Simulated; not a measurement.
Here is a calculation.

The input input.yaml:

```yaml
crystal:
  lattice:
    - [3.57, 0.0, 0.0]
    - [0.0, 3.57, 0.0]
    - [0.0, 0.0, 7.558]
  atoms:
    - { symbol: Ga, position: [0.510035, -0.00375, 0.911877] }
    - { symbol: Ga, position: [0.004436, 0.501009, 0.079301] }
    - { symbol: Ca, position: [0.505735, -0.005982, 0.343281] }
    - { symbol: Ca, position: [0.003056, 0.489728, 0.652735] }
    - { symbol: "N", position: [0.505002, -0.002501, 0.673395] }
    - { symbol: "N", position: [-0.010093, 0.51424, 0.334832] }
hamiltonian:
  xc: pbe
  pseudopotentials: { kind: paw }
kpoints:
  mp_grid: { grid: [8, 8, 4] }
scf:
  occupations: { method: fermi_dirac, width: 0.05 }
output:
  forces: true
  stress: true
  eigenvalues: true
```

Potentials or basis: built-in PAW.

Command:

```sh
$ dft run input.yaml --threads 2 --pin off --max-ram 5120MiB --backend cpu --events-out ev --progress --plain --runs-dir out
```

Q: Predict the band gap on the k mesh.

A: None (metal or under the smearing width).

Q: Estimate the largest force.

A: 1.107 eV/Å.

Q: What does it give for the pressure?

A: 1.1 GPa.

Forces on the atoms (eV/Å):
```
Ga  -0.053 -0.018  1.052
Ga  -0.055  0.022  0.808
Ca  -0.136  0.169  0.488
Ca   0.041  0.132 -0.415
N   -0.020 -0.042 -0.881
N    0.223 -0.262 -1.052
```

The PBE single point behind this (6 atoms in its input) took 19 s (wall time) on 2 threads of Intel Xeon at 2.6 GHz (Ice Lake), with a peak memory of 0.63 GiB. The host was shared with other jobs. The program was a development build.
